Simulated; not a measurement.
## Electrostatic potentials at the Li nuclei in Li2GeF6

Cell: a Materials Project structure (computed, not necessarily an observed phase), taken as it stands.

Space group P321 (No. 150); a = 8.3334, c = 4.5355 Å, γ = 120.00°.

| site | Wyckoff | site symmetry | x | y | z |
| --- | --- | --- | --- | --- | --- |
| Li1 | 3e | .2. | 0.7002 | 0.0000 | 0.0000 |
| Li2 | 3f | .2. | 0.6345 | 0.6345 | 0.5000 |
| Ge7 | 2d | 3.. | 0.6667 | 0.3333 | 0.0100 |
| Ge9 | 1b | 32. | 0.0000 | 0.0000 | 0.5000 |
| F10 | 6g | 1 | 0.0972 | 0.2069 | 0.7233 |
| F13 | 6g | 1 | 0.4595 | 0.2224 | 0.7858 |
| F19 | 6g | 1 | 0.4217 | 0.5489 | 0.7649 |

One atom of each set is listed.

Level of theory: DFT, r2SCAN, plane waves and PAW, scalar-relativistic, 500 eV cutoff, Γ-centred 4×4×5 k-points, Fermi–Dirac smearing 0.02 eV.

The potential at a nucleus is that of all electrons and the other nuclei. A higher potential binds the core electrons more strongly, so differences between sites of one element are the initial-state part of core-level shifts.

(1) Rank the Li sites by the potential at the nucleus, lowest first, and give each against the lowest.
A. Li1: 6 F at 1.93–2.09 Å
B. Li2: 6 F at 1.96–2.12 Å

## Answers

(1) A (0.00 V), B (0.20 V).

The run behind this (27 atoms in its input) took 2.5 min (wall time) on one thread of Arm Neoverse V1. The command was `dft run input.yaml --threads 1 --pin off --max-ram 2560MiB --backend cpu --events-out ev --progress --plain --runs-dir out`. The host was shared, so the time is rough. The program was a development build.
